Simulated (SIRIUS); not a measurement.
# PrO2 in SIRIUS: convergence with wave cutoff

Input of the first run (wave cutoff 171.5 eV); the others differ in this setting and in those tied to it:

File sirius.json:

```json
{
  "control": {
    "processing_unit": "cpu",
    "verbosity": 2,
    "num_bands_to_print": 20,
    "print_forces": true,
    "print_stress": true
  },
  "parameters": {
    "electronic_structure_method": "pseudopotential",
    "xc_functionals": ["XC_GGA_X_PBE", "XC_GGA_C_PBE"],
    "gk_cutoff": 3.55,
    "pw_cutoff": 10.05,
    "ngridk": [5, 5, 5],
    "shiftk": [0, 0, 0],
    "smearing": "methfessel_paxton",
    "smearing_width": 0.0018374661,
    "num_bands": 20,
    "num_mag_dims": 1,
    "num_dft_iter": 100,
    "energy_tol": 1e-08,
    "density_tol": 1e-06
  },
  "iterative_solver": {
    "type": "davidson",
    "min_tolerance": 1e-10
  },
  "mixer": {
    "type": "anderson",
    "beta": 0.5,
    "max_history": 8
  },
  "settings": {
    "tol_ne": 1e-10,
    "smooth_initial_mag": true
  },
  "unit_cell": {
    "lattice_vectors": [
      [0.0, 5.084308138306, 5.084308138306],
      [5.084308138306, 0.0, 5.084308138306],
      [5.084308138306, 5.084308138306, 0.0]
    ],
    "atom_coordinate_units": "lattice",
    "atom_types": ["Pr", "O"],
    "atom_files": {
      "O": "O.json",
      "Pr": "Pr.json"
    },
    "atoms": {
      "Pr": [
        [0.0, 0.0, 0.0, 0.0, 0.0, 2.0]
      ],
      "O": [
        [0.75, 0.75, 0.75, 0.0, 0.0, 0.0],
        [0.25, 0.25, 0.25, 0.0, 0.0, 0.0]
      ]
    }
  }
}
```

Potentials or basis: JTH 2.0 PBE (PAW).

Run with:

```sh
$ upf_to_json O.GGA_PBE-JTH.UPF
$ upf_to_json Pr.GGA_PBE-JTH.UPF
$ OMP_NUM_THREADS=1 sirius.scf --input=sirius.json --output=out.json --task=0
```

Hardware: 1 thread of Arm Neoverse V1 (shared host).

The values tried are 171.5 eV, 246.9 eV, 336.1 eV, 439 eV, 555.5 eV, 685.9 eV, 905.9 eV, 1159.1 eV, loosest first. From which on does the absolute moment stay within 0.02 μB of the tightest run that finished?

From 246.9 eV on.

| wave cutoff | pressure (GPa) | absolute moment (μB) | SCF cycles | CPU time (s) | peak memory (GiB) |
| --- | --- | --- | --- | --- | --- |
| 171.5 eV | -327.53 | 0.00 | 34 | 88 | 0.26 |
| 246.9 eV | -144.50 | 1.47 | 43 | 130 | 0.3 |
| 336.1 eV | -32.97 | 1.46 | 28 | 86 | 0.34 |
| 439 eV | 1.23 | 1.46 | 35 | 150 | 0.44 |
| 555.5 eV | 7.11 | 1.46 | 47 | 240 | 0.54 |
| 685.9 eV | timed out after 370 s | - | - | - | - |
| 905.9 eV | timed out after 370 s | - | - | - | - |
| 1159.1 eV | timed out after 370 s | - | - | - | - |

Not settled before the last step: the pressure (to 0.1 GPa). The tightest run that finished is the yardstick and may itself not be fully converged.

Caveat, for the tightest run too: the k mesh is coarse (spacing up to 0.40 Å⁻¹), so the values aren't converged; the magnetic or orbital state may not be the lowest; this version's Methfessel-Paxton entropy term is faulty, so the free energy in the log is wrong and no energy is listed. The state reached can hang on the start; a lower one may exist.
